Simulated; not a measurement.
# Perturbing SiH8N2F6

Base: a COD entry, its atoms then relaxed with PBE in this cell.

```
Si H N F
1.0
     5.89550    0.00000    0.00000
    -2.94775    5.10565    0.00000
     0.00000    0.00000    9.59900
Si H N F
2 16 4 12
Direct
  0.33333 0.66667 0.24360
  0.66667 0.33333 0.74360
  0.57151 0.14302 0.40340
  0.42849 0.57151 0.90340
  0.85698 0.42849 0.40340
  0.42849 0.85698 0.90340
  0.57151 0.42849 0.40340
  0.14302 0.57151 0.90340
  0.80934 0.90467 0.55411
  0.90467 0.80934 0.05411
  0.09533 0.90467 0.55411
  0.19066 0.09533 0.05411
  0.09533 0.19066 0.55411
  0.90467 0.09533 0.05411
  0.66667 0.33333 0.26123
  0.33333 0.66667 0.76123
  0.00000 0.00000 0.69619
  0.00000 0.00000 0.19619
  0.66667 0.33333 0.36826
  0.33333 0.66667 0.86826
  0.00000 0.00000 0.58906
  0.00000 0.00000 0.08906
  0.05833 0.52917 0.14085
  0.52917 0.05833 0.64085
  0.47083 0.52917 0.14085
  0.94167 0.47083 0.64085
  0.47083 0.94167 0.14085
  0.52917 0.47083 0.64085
  0.19555 0.39110 0.34778
  0.80445 0.19555 0.84778
  0.60890 0.80445 0.34778
  0.80445 0.60890 0.84778
  0.19555 0.80445 0.34778
  0.39110 0.19555 0.84778
```

Atoms are numbered from 1 in the order listed; like atoms form one site, named after its first atom.

Computed with an electronic-structure code: DFT, PBE, plane waves and PAW, scalar-relativistic, 420 eV cutoff, Γ-centred 4×4×3 k-points, Fermi–Dirac smearing 0.02 eV.

Gradients in 10²¹ V/m², for some of the sites:

| site | atoms | V_zz base | η base | V_zz variant | η variant |
| --- | --- | --- | --- | --- | --- |
| Si | 1, 2 | -0.012 | 0.00 | -0.40 | 0.96 |
| H3 | 3, 6 | 3.08 | 0.01 | 3.08 | 0.01 |
| H4 | 4, 7 | 3.08 | 0.01 | 3.25 | 0.01 |
| H5 | 5, 8 | 3.08 | 0.01 | 2.91 | 0.01 |
| H9 | 9, 12 | 3.08 | 0.01 | 2.91 | 0.01 |
| H11 | 11, 14 | 3.08 | 0.01 | 3.26 | 0.01 |
| N19 | 19, 20 | 0.092 | 0.00 | -0.22 | 0.17 |
| N21 | 21, 22 | 0.14 | 0.00 | -0.23 | 0.27 |
| F23 | 23, 26 | 11.84 | 0.01 | 11.87 | 0.01 |
| F24 | 24, 27 | 11.84 | 0.01 | 11.84 | 0.02 |
| F25 | 25, 28 | 11.84 | 0.01 | 11.81 | 0.01 |
| F29 | 29, 32 | 11.86 | 0.09 | 11.87 | 0.09 |
| F30 | 30, 33 | 11.86 | 0.09 | 11.86 | 0.09 |
| F31 | 31, 34 | 11.86 | 0.09 | 11.88 | 0.10 |

Q: Which change was made?
A. atom 9 (H) moved by 0.10 Å along (0.000, 0.000, 0.100) Å
B. xy engineering shear strain of +2 %, ions at fixed fractional positions
C. volume scaled by 0.99, ions at fixed fractional positions
D. volume scaled by 1.06, ions at fixed fractional positions

A: B. It leaves 17 symmetry-distinct sites where the base has 9, which no other option does. The largest change of V_zz along a kept axis is on H11, from 3.08 to 3.26. The whole tensor moves most on F29, by 0.42 along its most changed direction. In per cent, |V_zz| changes by -5 to +6 on H, 0 on F (all sites that start above 0.5). On N21, N19, Si the largest principal value lies along another axis in the second run, so the two V_zz can't be compared directly. The table leaves out 3 of the 17 sites, with |V_zz| up to 3.15; their tensors move by 0.04 at most along any direction. The statements above cover all sites.

The lattice is static: at room temperature ammonium may turn and average the couplings of its hydrogen.
For the variant: The atoms aren't relaxed in the changed cell (largest force 0.4 eV/Å).

Time and hardware: 5 timed runs behind this (inputs of 34 atoms) took 18 to 86 s of wall time each (median 52 s), on one thread of Intel Xeon Platinum 8488C (Sapphire Rapids). Launch command: `dft run input.yaml --threads 1 --pin off --max-ram 3072MiB --backend cpu --events-out ev --progress --plain --runs-dir out`. The hosts were shared with other jobs. The program was a development build.
